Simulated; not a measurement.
# Ga$_{2}$Cu: what symmetry allows forces and stress to be

```yaml
crystal:
  lattice:
    - [2.89353, 0.00235, 0.00741]
    - [0.00235, 2.89353, -0.00741]
    - [0.01530, -0.01530, 5.88250]
  atoms:
    - { symbol: Ga, position: [0.49441, 0.50559, 0.28992] }
    - { symbol: Ga, position: [0.49837, 0.50163, 0.70759] }
    - { symbol: Cu, position: [0.00722, 0.99278, 0.00249] }
```

All numbers below come from an electronic-structure code, DFT PBEsol, scalar-relativistic, plane waves, PAW.

Plane waves to 420 eV, a k mesh through Γ of 12×12×6 on the computed 3-atom cell and Gaussian smearing (0.10 eV); no spin polarisation.

This distorted cell has space group Cm, with 2 operations.

**Question.** Without a calculation: in which directions can each atom feel a force?

**Answer.** A force must be left unchanged by every operation that keeps its atom in place, so it lies in the space that those operations leave fixed. Atoms that the group maps onto each other feel forces of one size.
| atom | site symmetry | operations at the site | equivalent to atom | allowed force (Cartesian) |
| --- | --- | --- | --- | --- |
| Ga1 | m | 2 | 1 | in the plane normal to (0.71, 0.71, 0.00) |
| Ga2 | m | 2 | 2 | in the plane normal to (0.71, 0.71, 0.00) |
| Cu3 | m | 2 | 3 | in the plane normal to (0.71, 0.71, 0.00) |

That leaves 6 independent force components of 9, tied by 2 conditions that the forces sum to zero, so 4 remain. A relaxation in this cell that keeps the symmetry moves the atoms in these directions alone.

**Question.** And the stress tensor?

**Answer.** It must be invariant under the point group, which leaves 4 independent components: xx = yy. Further linear relations between components hold in this frame.

**Question.** Do the computed values obey this?

**Answer.** Yes. Forces (eV/Å):
```
Ga1  0.030 -0.030 -0.752
Ga2  0.028 -0.028  0.829
Cu3 -0.058  0.058 -0.077
```

Stress (GPa, compression positive, xx yy zz yz xz xy): -8.03 -8.03 -5.37 0.16 -0.16 -0.09. The program imposes the same operations on density, forces and stress, so this confirms the analysis and is no independent test of the calculation.

The PBEsol single point behind this (3 atoms in its input) needed 67 s (wall time) on one thread (processor not recorded). Command: `dft run input.yaml --threads 1 --pin off --max-ram 1331MiB --backend cpu --events-out ev --progress --plain --runs-dir out`. The program was a development build.
